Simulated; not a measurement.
Write the native input for the program that does the following.

| Quantity | Value |
| --- | --- |
| Task | relaxation of cell and atoms |
| Functional | BLYP |
| Dispersion | D4 |
| Potentials or basis | all-electron LAPW, scalar-relativistic |
| Basis error allowed | 0.001 eV/atom |
| k mesh | 10 × 10 × 10 |
| Occupations | fermi-dirac, width 0.05 eV |
| Spin | no spin polarisation |

NbC (Niobocarbide):

```xyz
2
Lattice="0.0000 2.2346 2.2346 2.2346 0.0000 2.2346 2.2346 2.2346 0.0000" Properties=species:S:1:pos:R:3 pbc="T T T"
Nb    0.0000    0.0000    0.0000
C     2.2346    2.2346    2.2346
```

The input as run:

input.yaml

```yaml
crystal:
  lattice:
    - [0.0, 2.23455, 2.23455]
    - [2.23455, 0.0, 2.23455]
    - [2.23455, 2.23455, 0.0]
  atoms:
    - { symbol: Nb, position: [0.0, 0.0, 0.0] }
    - { symbol: C, position: [0.5, 0.5, 0.5] }
kpoints:
  mp_grid: { grid: [10, 10, 10] }
scf:
  occupations: { method: fermi_dirac, width: 0.05 }
hamiltonian:
  xc: blyp
  dispersion: d4
  pseudopotentials: { kind: all_electron, lapw: { basis_error: 0.001 } }
output:
  forces: true
  stress: true
relax:
  f_tol: 0.01
  max_steps: 60
  cell: {}
```

Potentials or basis: all-electron LAPW, scalar-relativistic.

Launch:

```console
$ dft run input.yaml --threads 1 --pin off --max-ram 3072MiB --backend cpu --events-out ev --progress --plain --runs-dir out
```

It gave:

The relaxed volume is 11.29 Å³/atom. The relaxed cell is a = 3.173 Å, b = 3.173 Å, c = 3.173 Å, α = 60.00°, β = 60.00°, γ = 60.00°. The space group after relaxing (to 0.05 Å) is Fm-3m (No. 225) and the energy gained by relaxing is 1.5 meV/atom. The ionic steps are 4 and the pressure after relaxing is 0.0 GPa.

It took 18 s on 1 thread of Arm Neoverse V2, with other jobs on the host, peak memory 0.31 GiB.
